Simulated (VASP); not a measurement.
# CaF₂: G0W0 on PBE, by tags set and frequency points

CaF₂, Fm-3m (no. 225), 3 atoms in the cell. PBE, GW; PAW potentials Ca_sv_GW, F_GW (PBE set).

| Tags set | Frequency points | Quasiparticle gap on the mesh (eV) | Gap of the starting point on the mesh (eV) | Quasiparticle gap at the zone centre (eV) | Starting gap at the zone centre (eV) | Correction of the gap between the band edges on the mesh (eV) | Time (s) |
|---|---|---|---|---|---|---|---|
| NOMEGA = 48, OMEGAMAX left out | 48 | 10.60 | 7.45 | 10.74 | 7.55 | 3.16 | 68 |
| NOMEGA = 48, OMEGAMAX = 30 | 48 | 10.61 | 7.45 | 10.75 | 7.55 | 3.17 | 58 |
| NOMEGA = 96, OMEGAMAX left out | 96 | 10.60 | 7.45 | 10.74 | 7.55 | 3.15 | 57 |
| NOMEGA = 96, OMEGAMAX = 30 | 96 | 10.59 | 7.45 | 10.73 | 7.55 | 3.15 | 61 |
| NOMEGA = 96, OMEGAMAX = 20 | 96 | 10.61 | 7.45 | 10.75 | 7.55 | 3.16 | 59 |
| NOMEGA = 96, OMEGAMAX = 60 | 96 | 10.61 | 7.45 | 10.75 | 7.55 | 3.16 | 65 |
| NOMEGA = 200, OMEGAMAX left out | 200 | 10.62 | 7.45 | 10.73 | 7.55 | 3.17 | 76 |
| NOMEGA = 200, OMEGAMAX = 30 | 200 | 10.59 | 7.45 | 10.72 | 7.55 | 3.15 | 58 |

Limits: the gaps are those between levels on the mesh, so a band edge that lies off it isn't seen; an odd mesh misses the points of the zone boundary, where band edges often lie.

## Input of the first row

INCAR.step1:
```
PREC = Accurate
ENCUT = 600
ISMEAR = 0
SIGMA = 0.05
LASPH = T
LREAL = F
GGA = PE
ALGO = Normal
EDIFF = 1E-8
NELM = 150
LWAVE = T
LCHARG = F
KPAR = 4
```

INCAR.step2, as INCAR.step1 but for:
```
- ALGO = Normal
- NELM = 150
+ ALGO = Exact
+ NELM = 1
+ ISTART = 1
+ NBANDS = 196
+ LOPTICS = T
```

INCAR.step3:
```
PREC = Accurate
ENCUT = 600
ISMEAR = 0
SIGMA = 0.05
LASPH = T
LREAL = F
GGA = PE
ALGO = EVGW0
NBANDS = 196
NBANDSGW = 16
ENCUTGW = 160
NOMEGA = 48
PRECFOCK = Fast
ISTART = 1
LWAVE = F
LCHARG = F
NELMGW = 1
KPAR = 4
```

KPOINTS:
```
k-points
0
Gamma
  3 3 3
```

POSCAR:
```
CaF2
1.0
    0.0000000000      2.7310000000      2.7310000000
    2.7310000000      0.0000000000      2.7310000000
    2.7310000000      2.7310000000      0.0000000000
Ca F
1 2
Direct
    0.0000000000      0.0000000000      0.0000000000
    0.7500000000      0.7500000000      0.7500000000
    0.2500000000      0.2500000000      0.2500000000
```

Commands (each step's output is kept before the next begins):
```
cat potpaw_PBE.64/Ca_sv_GW/POTCAR potpaw_PBE.64/F_GW/POTCAR > POTCAR
cp INCAR.step1 INCAR
mpirun -np 4 vasp_std > vasp.out
cp INCAR.step2 INCAR
mpirun -np 4 vasp_std > vasp.out
cp INCAR.step3 INCAR
mpirun -np 4 vasp_std > vasp.out
```

Changes of the last row against the first:
```
(step 3)
- NOMEGA = 48
+ NOMEGA = 200
+ OMEGAMAX = 30
```

VASP 6.6.1 took 68 s on 4 cores (AMD EPYC 7R43 (Zen 3)), a shared host.
